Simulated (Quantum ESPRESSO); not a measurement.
CuCl2: single point with PBE

CuCl2:

```
CELL_PARAMETERS angstrom
-2.25486 2.25486 6.85990
2.25486 -2.25486 6.85990
2.25486 2.25486 -6.85990
ATOMIC_POSITIONS crystal
Cu 0.99872 0.00092 0.99175
Cl 0.99851 0.50922 0.51018
Cl 0.49498 0.00372 0.50176
```

The cell comes from a database or a generator and needn't be the stable form of this composition.

The cell isn't the ideal one: atoms moved at random, drawn with an rms of 0.05 Å.

```json
{
  "Program": "Quantum ESPRESSO 7.5",
  "Task": "single point",
  "Functional": "PBE",
  "Potentials or basis": "SSSP 1.3 efficiency PBE",
  "Cutoff": "748 eV",
  "Density cutoff": "5987 eV",
  "k mesh": "8 × 8 × 8",
  "Occupations": "fermi-dirac, width 0.05 eV",
  "Spin": "no spin polarisation",
  "Mixing beta": "0.5",
  "Most SCF iterations": "120",
  "SCF threshold": "6e-10 Ry"
}
```

* Pressure: 0.3 GPa
* Largest force: 0.564 eV/Å
* Band gap on the k mesh: none (metal or under the smearing width)

Forces in eV/Å, atoms in the order of the input:
```
Cu   0.489  0.044  0.038
Cl  -0.563 -0.003 -0.020
Cl   0.075 -0.041 -0.018
```

Stress tensor (GPa, compression positive):
```
 0.60 -0.01  0.04
-0.01  0.38  0.00
 0.04  0.00 -0.07
```

Levels at points of the mesh, in eV from the Fermi level:
| k point | band 11 | band 12 | band 13 | band 14 | band 15 | band 16 |
| --- | --- | --- | --- | --- | --- | --- |
| (0.00, 0.00, 0.00) | -0.95 | -0.65 | -0.65 | 3.16 | 5.72 | 7.90 |
| (0.00, 0.00, -0.50) | -0.34 | 0.20 | 1.93 | 5.30 | 8.20 | 8.34 |
| (0.00, -0.50, 0.00) | -0.56 | -0.43 | -0.36 | 6.29 | 6.62 | 7.99 |
| (-0.50, -0.50, -0.50) | -0.95 | -0.65 | -0.65 | 3.23 | 6.04 | 7.29 |
| (-0.50, 0.50, 0.00) | -0.34 | 0.20 | 1.93 | 5.30 | 8.19 | 8.34 |
| (-0.50, 0.00, 0.50) | -0.56 | -0.43 | -0.36 | 6.28 | 6.63 | 8.00 |
| (0.00, 0.50, -0.50) | -0.56 | -0.44 | -0.36 | 6.29 | 6.63 | 8.00 |
| (0.50, 0.00, 0.00) | -0.56 | -0.44 | -0.36 | 6.28 | 6.64 | 7.99 |

Run time: 15 min on 2 MPI ranks on Arm Neoverse V1 (shared host), peak memory 1.2 GiB a rank.

Caveat: an odd number of electrons without spin polarisation forces a metal; a magnetic or distorted state may lie lower; the run has no spin polarisation; semilocal functionals often make such compounds metallic where correlation or magnetic order opens a gap, which also shifts bond lengths.
